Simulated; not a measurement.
Input of a run:

File input.yaml:

```yaml
crystal:
  lattice:
    - [3.988, 0.0, 0.0]
    - [0.0, 3.988, 0.0]
    - [0.0, 0.0, 3.988]
  atoms:
    - { symbol: Pt, position: [0.5, 0.0, 0.5] }
    - { symbol: Pt, position: [0.0, 0.5, 0.5] }
    - { symbol: Pt, position: [0.5, 0.5, 0.0] }
    - { symbol: In, position: [0.0, 0.0, 0.0] }
hamiltonian:
  xc: pbesol
  pseudopotentials: { kind: paw }
kpoints:
  mp_grid: { grid: [7, 7, 7] }
  band_path:
    path:
      - [[0.0, 0.0, 0.0], [0.0, 0.5, 0.0], [0.5, 0.5, 0.0], [0.0, 0.0, 0.0], [0.5, 0.5, 0.5], [0.0, 0.5, 0.0]]
      - [[0.5, 0.5, 0.0], [0.5, 0.5, 0.5]]
    npoints: 14
scf:
  occupations: { method: fermi_dirac, width: 0.05 }
  n_extra_bands: 10
output:
  forces: true
  stress: true
  eigenvalues: true
  fatbands: true
  write_density: true
  write_potential: true
  elf: true
  volumetric_format: npy
```

Potentials or basis: built-in PAW.

Run with:

```bash
$ dft run input.yaml --threads 2 --pin off --max-ram 5632MiB --backend cpu --events-out ev --progress --plain --runs-dir out
```

(1) Estimate the pressure.

(2) Estimate the band gap on the k mesh.

Results:

(1) 0.9 GPa.

(2) none (metal or under the smearing width).

Caveat: spin-orbit coupling is left out, which moves the levels of the heavy elements; the PAW data sets come from PBE, with cores solved anew for the run's functional, which leaves a small shift of forces and pressure.

The PBEsol band structure behind this (4 atoms in its input) took 6.5 s (wall time) on 2 threads of Arm Neoverse V2, with a peak memory of 0.4 GiB. The host was shared with other jobs. The program was a development build.
